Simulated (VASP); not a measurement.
**BaO: band structure with HSE03**

Crystal: BaO.

```
Ba O
1.0
     0.00000    2.75000    2.75000
     2.75000    0.00000    2.75000
     2.75000    2.75000    0.00000
Ba O
1 1
Direct
  0.00000 0.00000 0.00000
  0.50000 0.50000 0.50000
```

| Item | Value |
| --- | --- |
| Program | VASP 6.6.1 |
| Task | band structure |
| Functional | HSE03 |
| Potentials or basis | VASP PAW PBE potentials, release 64 (Ba_sv, O) |
| Cutoff | 520 eV |
| k mesh | 6 × 6 × 6 |
| Occupations | gaussian, width 0.02 eV |
| Spin | no spin polarisation |
| Ladder | free |
| Grid for exact exchange (PRECFOCK) | Fast |
| Further INCAR settings | ALGO = Normal; EDIFF = 1e-06; NBANDS = 15 |

```yaml
Pressure: 3.2 GPa
Band_gap_on_the_k_mesh: 2.93 eV, direct
Band_gap_along_the_path: 2.93 eV, direct
```

Levels at the corners of the path, in eV from the valence-band top:
```csv
point,band 5,band 6,band 7,band 8,band 9,band 10,band 11,band 12
Γ,-10.76,-0.46,-0.46,-0.46,4.74,5.83,5.83,5.83
X,-11.43,-0.22,-0.22,0.00,2.93,7.30,10.33,10.84
X,-11.43,-0.22,-0.22,0.00,2.93,7.30,10.33,10.84
W,-10.84,-1.53,-0.23,-0.23,5.74,5.74,8.21,11.31
W,-10.84,-1.53,-0.23,-0.23,5.74,5.74,8.21,11.31
K,-11.24,-1.04,-0.87,-0.16,4.46,7.85,8.38,10.05
K,-11.24,-1.04,-0.87,-0.16,4.46,7.85,8.38,10.05
Γ,-10.76,-0.46,-0.46,-0.46,4.74,5.83,5.83,5.83
Γ,-10.76,-0.46,-0.46,-0.46,4.74,5.83,5.83,5.83
L,-10.88,-2.16,-1.69,-1.69,6.11,8.53,8.53,9.46
L,-10.88,-2.16,-1.69,-1.69,6.11,8.53,8.53,9.46
U,-11.24,-1.04,-0.87,-0.16,4.46,7.85,8.38,10.05
U,-11.24,-1.04,-0.87,-0.16,4.46,7.85,8.38,10.05
W,-10.84,-1.53,-0.23,-0.23,5.74,5.74,8.21,11.31
W,-10.84,-1.53,-0.23,-0.23,5.74,5.74,8.21,11.31
L,-10.88,-2.16,-1.69,-1.69,6.11,8.53,8.53,9.46
L,-10.88,-2.16,-1.69,-1.69,6.11,8.53,8.53,9.46
K,-11.24,-1.04,-0.87,-0.16,4.46,7.85,8.38,10.05
U,-11.24,-1.04,-0.87,-0.16,4.46,7.85,8.38,10.05
X,-11.43,-0.22,-0.22,0.00,2.93,7.30,10.33,10.84
```

Run time: 23 min on 4 MPI ranks on Intel(R) Xeon(R) Platinum 8375C CPU @ 2.90GHz (Ice Lake) (shared host), peak memory 0.34 GiB a rank.

Caveat: the PAW data sets were made with another functional, which shifts forces and pressure a little; spin-orbit coupling is left out, which moves the levels of the heavy elements.
